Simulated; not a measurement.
A plane-wave DFT run (scalar-relativistic PAW potentials unless the input names others): input and command.

```yaml
crystal:
  lattice:
    - [4.0741617928, 0.0, 0.0]
    - [0.0, 6.6367525889, -0.0290200909]
    - [0.0, -2.3743338005, 0.9245572209]
  atoms:
    - { symbol: Ru, position: [0.25, 0.3247170575, 0.3192377728] }
    - { symbol: Ru, position: [0.75, 0.6752829425, 0.6807622272] }
basis:
  ecutwfc: 420
kpoints:
  mp_grid: { grid: [9, 5, 36] }
hamiltonian:
  xc: lda
scf:
  occupations: { method: methfessel_paxton, width: 2.0 }
  max_iter: 50
output:
  forces: true
  eigenvalues: true
  stress: true
```

```bash
dft run input.yaml --threads 4 --pin off --max-ram 8192MiB --backend cpu --events-out ev --progress --plain --runs-dir out
```

Abridged log:
```
Basis set: ecut = 420 eV, 483 PW (Γ), FFT grids on a1, a2+2a3, a3
Bands: 24, of which v1, the nominal top of the filled ones, is band 16 counted from 1 (15 counted from 0)
Symmetry: 4 space group operations
k-points: 455 of 1620
SCF iter   1: F=—  HF=-11516.126428 eV  |F-HF|=—  |Δ(HF+E_count)|=         —  Δρ=1.03e-2  dr2=1.01e-2  ethr=1.77e-3  ⟨swp⟩=4.5  Hψ=46226  notcnv=0
SCF iter   2: F=—  HF=-11516.124891 eV  |F-HF|=—  |Δ(HF+E_count)|=   1.54e-3  S|Δr|=    0.00e0  Δρ=5.51e-3  dr2=2.64e-3  ethr=3.15e-5  ⟨swp⟩=2.1  Hψ=15855  notcnv=0
SCF iter   3: F=—  HF=-11516.124760 eV  |F-HF|=—  |Δ(HF+E_count)|=   1.31e-4  S|Δr|=    0.00e0  Δρ=4.12e-4  dr2=1.43e-5  ethr=8.25e-6  ⟨swp⟩=2.4  Hψ=15004  notcnv=0
SCF iter   4: F=—  HF=-11516.124764 eV  |F-HF|=—  |Δ(HF+E_count)|=   3.34e-6  S|Δr|=    0.00e0  Δρ=7.42e-5  dr2=8.01e-7  ethr=4.48e-8  ⟨swp⟩=2.0  Hψ=18379  notcnv=0
SCF iter   5: F=-11516.124763 eV  HF=-11516.124763 eV  |F-HF|=2.40e-8  |Δ(HF+E_count)|=   9.10e-8  S|Δr|=    0.00e0  Δρ=1.65e-5  dr2=3.24e-8  ethr=3.13e-10  ⟨swp⟩=5.2  Hψ=47750  notcnv=0
SCF 1 converged in 5 iterations: F = -11516.124763 eV  dr2 = 3.24e-8
SCF converged after 5 iterations
Stability not checked: this state was not tested for a lower state beside it, because cold or Methfessel-Paxton smearing, or corrected tetrahedra, fill the levels in a way that the test cannot read (fill_not_monotonic; see scf.lower_state_search)
Free energy (F): -11516.124763 eV
Harris-Foulkes:  -11516.124763 eV  (|F-HF|=2.40e-8)
Internal energy: -11516.183800 eV  (E = F + TS)
E sigma→0 (E₀):  -11516.139522 eV
Entropy (-TS):   0.059036 eV (29.518 meV/atom)
Fermi energy:    26.043829 eV
Step filling:    the computed levels leave a gap of 0.0023 eV = 0.0 smearing widths at the electron count; against every level under it full and every level over it empty, smearing changes F+E_penalty+E_count by +134.171 meV and its σ→0 estimate by +119.412 meV
--- Forces (eV/Å), atoms counted from 1 ---
  atom   1  Ru     0.00000000    -0.06396926    -0.02408801
  atom   2  Ru     0.00000000     0.06396926     0.02408801
--- Stress (GPa, compression-positive) ---
       34.836277       0.000000       0.000000
        0.000000      44.827885      -0.868495
        0.000000      -0.868498       4.633092
  P = ⅓ Tr σ = 28.0991 GPa (280.991 kbar)
```

Find the fault.

The fault is a smearing of electronvolts (scf.occupations: {"method": "gaussian", "width": 0.1} → {"method": "methfessel_paxton", "width": 2.0}, the first being the value of the sound run). Setting it back cures it. The run converged all the same, with an energy at zero smearing 59.52 meV/atom above the reference's, pressure 28.10 GPa, largest force 0.068 eV/Å, no gap on the mesh, so convergence alone doesn't show that an input is right. A reference run from the same start on usual settings converged with pressure 27.32 GPa, largest force 0.003 eV/Å, no gap on the mesh.

Time: 3.9 s on 4 threads of Intel(R) Xeon(R) Platinum 8259CL CPU @ 2.50GHz (Skylake/Cascade Lake), on a shared host, peak memory 0.53 GiB.